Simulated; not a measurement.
**Zone-centre phonons of Cu3Pt: input and output**

These are results of an electronic-structure code, DFT PBEsol, scalar-relativistic, plane waves, PAW, not measurements.

Launched with:
```bash
dft run input.yaml --threads 1 --pin off --max-ram 3072MiB --backend cpu --events-out ev --progress --plain --runs-dir out
```

Input (bare energies are in eV):
```yaml
crystal:
  lattice:
    - [3.6673249055, 0.0, 0.0]
    - [0.0, 3.6673249055, 0.0]
    - [0.0, 0.0, 3.6673249055]
  atoms:
    - { symbol: Cu, position: [0.0, 0.5, 0.5] }
    - { symbol: Cu, position: [0.5, 0.0, 0.5] }
    - { symbol: Cu, position: [0.5, 0.5, 0.0] }
    - { symbol: Pt, position: [0.0, 0.0, 0.0] }
basis:
  ecutwfc: 420
kpoints:
  mp_grid: { grid: [12, 12, 12] }
hamiltonian:
  xc: pbesol
scf:
  occupations: { method: fermi_dirac, width: 0.15 }
output:
  eigenvalues: true
phonons:
  method: dfpt
  eigenvectors: true
```

The end of the output:
```
--- Phonons (Γ-DFPT): 3 representative perturbations + reference, on 343 of 1728 k-points (Σ response iterations 21) ---
  k mesh reduced under 8 symmetry operations, with k and −k counted as one. Each operation leaves every solved displacement unchanged or reverses it
  ASR residual: 5.452e-4 → 0.000e0 eV/Å²; symmetrization residual: 2.830e-5 eV/Å²
  ASR residual per site (eV/Å²): 2.55e-4 2.55e-4 2.55e-4 5.45e-4
  Γ frequencies (cm⁻¹): 0.00 0.00 0.00 142.92 142.92 142.92 186.68 186.68 186.68 240.24 240.24 240.24
  non-analytic LO–TO correction: not included (Born effective charges unavailable; polar crystals: no LO–TO splitting at Γ)
```

It took 7.9 min on 1 thread of Arm Neoverse V2, on a shared host, peak memory 2 GiB.

In a metal, frequencies and elastic constants depend on the k mesh and the smearing, soft modes and shear constants most. Spin–orbit coupling is left out, which can shift energies with elements as heavy as these.